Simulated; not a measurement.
Crystal: CaCl2.

```xyz
6
Lattice="6.4052 0.0000 0.0000 0.0000 6.4052 0.0000 0.0000 0.0000 4.1843" Properties=species:S:1:pos:R:3 pbc="T T T"
Ca    0.0000    0.0000    0.0000
Ca    3.2026    3.2026    2.0922
Cl    1.2605    5.1447    2.0922
Cl    1.9421    1.9421    0.0000
Cl    5.1447    1.2605    2.0922
Cl    4.4631    4.4631    0.0000
```

The cell comes from a database or a generator and needn't be the stable form of this composition.

- Program: an electronic-structure code
- Task: relaxation of cell and atoms
- Functional: PBEsol
- Potentials or basis: built-in PAW
- Cutoff: 420 eV (not typed: the program's choice for these potentials)
- k mesh: 4 × 4 × 7
- Occupations: fermi-dirac, width 0.05 eV
- Spin: no spin polarisation

At the start: volume 28.61 Å³/atom.

How do energy, volume and symmetry change on relaxing?

It ends after 4 steps and the volume is 27.73 Å³/atom (-3.1 %); space group P4_2/mnm (No. 136, to 0.05 Å).

The path:
```csv
step,energy change (eV),largest force (eV/Å),volume (Å³)
1,0.0000,0.0535,171.67
2,-0.0183,0.0223,166.12
3,-0.0186,0.0048,166.41
4,-0.0186,0.0048,166.41
```

Final structure:
```yaml
crystal:
  lattice:
    - [6.34332, 0.00000, 0.00000]
    - [0.00000, 6.34332, 0.00000]
    - [0.00000, 0.00000, 4.13562]
  atoms:
    - { symbol: Ca, position: [0.00000, 0.00000, 0.00000] }
    - { symbol: Ca, position: [0.50000, 0.50000, 0.50000] }
    - { symbol: Cl, position: [0.19663, 0.80337, 0.50000] }
    - { symbol: Cl, position: [0.30337, 0.30337, 0.00000] }
    - { symbol: Cl, position: [0.80337, 0.19663, 0.50000] }
    - { symbol: Cl, position: [0.69663, 0.69663, 0.00000] }
```

Caveat: the plane-wave basis is chosen anew once the cell has moved, so the energies of steps on either side of that aren't comparable; the PAW data sets come from PBE, with cores solved anew for the run's functional, which leaves a small shift of forces and pressure.

Run time: the PBEsol cell relaxation behind this (6 atoms in its input) took 54 s of wall time on 2 threads of Intel Xeon at 2.5 GHz (Skylake/Cascade Lake), with a peak memory of 0.49 GiB. The command was `dft run input.yaml --threads 2 --pin off --max-ram 5632MiB --backend cpu --events-out ev --progress --plain --runs-dir out`. The host was shared, and the program was a development build.
